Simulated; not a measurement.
Spin–orbit splittings in CsCl

```xyz
2
Lattice="0.0000 3.5100 3.5100 3.5100 0.0000 3.5100 3.5100 3.5100 0.0000" Properties=species:S:1:pos:R:3 pbc="T T T"
Cs    0.0000    0.0000    0.0000
Cl    3.5100    3.5100    3.5100
```

Atom numbers follow the list: Cs1, Cl2.

The cell is COD entry 9008620, as deposited and not checked against the literature; nothing was relaxed.

Methods: DFT, PBE, all-electron LAPW, scalar-relativistic; DFT, PBE, all-electron LAPW, Dirac equation with spin-orbit coupling.

Numerical set-up: a Γ-centred 6×6×6 k mesh, Fermi–Dirac smearing of 0.02 eV, basis error target 0.5 meV/atom, no spin polarisation.

Levels between -8 and 5 eV, each run counted from its own valence-band top. Scalar levels are listed once for both spins; with the coupling every spinor state is counted. Levels near the edges of the range can cross them.

Q: At Γ (0.000, 0.000, 0.000) the scalar-relativistic levels are -5.67 (×3), -0.02 (×3), 4.91. What are they with spin–orbit coupling?

A: -6.87 (×2), -5.24 (×4), -0.20 (×2), -0.04 (×4), 4.83 (×2).

Q: Without the coupling the gap is 4.91 eV. And with it?

A: 4.83 eV, indirect from X (0.5, 0, 0.5) to Γ (the direct gap is only 0.04 eV larger).

Of two timed runs behind this (inputs of 2 atoms), the shorter took 5.9 s of wall time and the longer 57 s, on one thread of Arm Neoverse V1 (where recorded). Launch command of the longer: `dft run input.yaml --threads 1 --pin off --max-ram 2048MiB --backend cpu --events-out ev --progress --plain --runs-dir out`. Some hosts were shared with other jobs. The program was a development build.
